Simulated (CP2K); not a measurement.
# ZrO2 in CP2K: the effect of functional

Crystal: ZrO2.

```
CELL_PARAMETERS angstrom
3.59610 0.00000 0.00000
0.00000 3.59610 0.00000
0.00000 0.00000 5.17700
ATOMIC_POSITIONS crystal
Zr 0.98932 0.99748 0.00593
Zr 0.48932 0.49748 0.50593
O 0.98932 0.49748 0.20893
O 0.98932 0.49748 0.70893
O 0.55340 0.01259 0.26734
O 0.48932 0.99748 0.80293
```

The cell isn't the ideal one: atom 5 moved 0.30 Å.

Alike in all runs:

| Item | Value |
| --- | --- |
| Program | CP2K 2026.2 |
| Task | atomic charges |
| Potentials or basis | POTENTIAL_UZH Zr GTH-PBE-q12, O GTH-PBE-q6; DZVP-MOLOPT-PBE-GTH basis |
| Density cutoff | 11565 eV |
| k mesh | 7 × 7 × 5 |
| Occupations | fermi-dirac, width 0.05 eV |
| Spin | no spin polarisation |

```csv
functional,gap on the mesh (eV),pressure (GPa)
PBE,3.85,8.9
LDA,3.76,-1.2
PBEsol,3.81,2.6
vdW-DF2,3.84,19.8
OLYP,3.94,7.7
AM05,?,?
r2SCAN,4.36,5.8
```

Q: What does the run with functional AM05 give?

A: gap on the mesh 3.81 eV; pressure 3.2 GPa.

Caveats: an odd mesh through Γ misses points on the zone boundary, where band edges often lie; the basis of atomic orbitals isn't converged, which shifts pressures, moduli and gaps; the potentials were made for another functional, which shifts forces and pressure (some runs); forces of over 1 eV/Å show positions far from the minimum, so gaps and moduli don't describe the material at rest (some runs).

Run times: 7 timed runs behind this (inputs of 6 atoms) took 2 to 4.7 min of wall time each (median 2.1 min), on one thread of Arm Neoverse V1. Launch command: `OMP_NUM_THREADS=1 cp2k.psmp -i zro2_charges.inp -o zro2_charges.out`. The hosts were shared with other jobs.
